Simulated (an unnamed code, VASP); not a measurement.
# Ta2C in VASP and in the unnamed code

```
Ta C
1.0
     3.12161    0.00000    0.00000
    -1.56081    2.70339    0.00000
     0.00000    0.00000    4.96161
Ta C
2 1
Direct
  0.33333 0.66667 0.25289
  0.66667 0.33333 0.74711
  0.00000 0.00000 0.00000
```

Alike in both runs: task single point; functional r2SCAN; k mesh 15 × 15 × 8; occupations gaussian, width 0.1 eV; no spin polarisation.

|  | VASP | unnamed code |
| --- | --- | --- |
| version | VASP 6.6.1 | unnamed code |
| potentials or method | VASP PAW PBE potentials, release 64 (Ta_pv, C) | scalar-relativistic, plane waves, PAW |
| plane-wave cutoff (eV) | 520 | 500 |
| valence electrons in the cell | 26 | 30 |

```csv
,VASP,unnamed code,unnamed code less VASP
gap on the k mesh at the Fermi level (eV),none,none,-
pressure (GPa),-2.2,-3.0,-0.82
largest component of the traceless stress (GPa),0.06,0.02,-0.039
rms of the force components (eV/Å),0.029,0.008,-0.0209
```

Atom by atom the forces differ by 0.021 eV/Å (rms over components). A gap of «none» marks a metal or a gap that the smearing closes. The functional is the same, so the differences come from potentials, cutoffs and numerics. The two sets of potentials don't hold the same shells in valence.

Caveats: the PAW data sets were made with another functional, which shifts forces and pressure a little (VASP). The runs have no spin-orbit coupling, so splittings on Ta are missing.
